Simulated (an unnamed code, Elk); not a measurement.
## BaTiO₃: how strain makes field gradients

```
CELL_PARAMETERS angstrom
4.00730 0.00000 0.00000
0.00000 4.00730 0.00000
0.00000 0.00000 4.00730
ATOMIC_POSITIONS crystal
Ba 0.50000 0.50000 0.50000
Ti 0.00000 0.00000 0.00000
O 0.50000 0.00000 0.00000
O 0.00000 0.50000 0.00000
O 0.00000 0.00000 0.50000
```

Atoms are numbered in the order listed.

The cell is COD entry 1507757, as deposited and not checked against the literature; nothing was relaxed.

The calculation used DFT, PBE, all-electron APW+lo, Dirac cores, scalar-relativistic bands (Elk 11.2.3 with local patches).

The runs use a Γ-centred 6×6×6 k mesh, Fermi–Dirac smearing of 0.0272 eV, R·Kmax = 8 on the mean sphere radius, lmax = 10, no spin polarisation; local orbitals for empty d or f shells were added to the species files; the unnamed code's LAPW agrees with Elk's plain run of this crystal within 0.15 eV in the gap (where the two part, Elk's levels and gaps are left out).

The strain is applied along the Cartesian axes of the cell as listed (the other components stay zero). Fractional coordinates are held (clamped ions).

The columns are Cartesian components of the electric field gradient at the nuclei, in 10²¹ V/m².

No spin–orbit coupling: at heavy atoms the gradients can be off by tens of per cent for that reason.

Only quantities that a quadratic follows smoothly over the whole series are listed; rougher ones are left out.

| εzz | Vzz at Ba1 | Vzz at Ti2 | Vzz at O3 |
| --- | --- | --- | --- |
| -0.0300 | -0.23 | -2.83 | -1.94 |
| -0.0200 | -0.20 | -1.83 | -1.75 |
| -0.0100 | -0.12 | -0.89 | -1.55 |
| 0.0000 | 0.00 | 0.00 | -1.34 |
| 0.0300 | 0.57 | 2.40 | -0.74 |

(1) Fit the series and give the gradient–strain slopes.

(2) One run, at εzz = 0.0200, is withheld. Predict its row.

Results:

(1) Least-squares fits y = p0 + p1 x + p2 x² to the rows give Vzz at Ba1: p1 = 13.4, p2 = 190; Vzz at Ti2: p1 = 87.1, p2 = -240; Vzz at O3: p1 = 20.1, p2 = 5.3. The slopes p1 are in 10²¹ V/m² per unit strain, for clamped ions.

(2) The fits give 0.34, 1.65, -0.94; the run gave 0.35, 1.64, -0.94.

Wall-clock times with 5 atoms in the input: unnamed code, 77 s, on 2 threads of Arm Neoverse V1. Time covers all that its run computed. The hosts were shared, so the times are rough. The unnamed code was a development build.
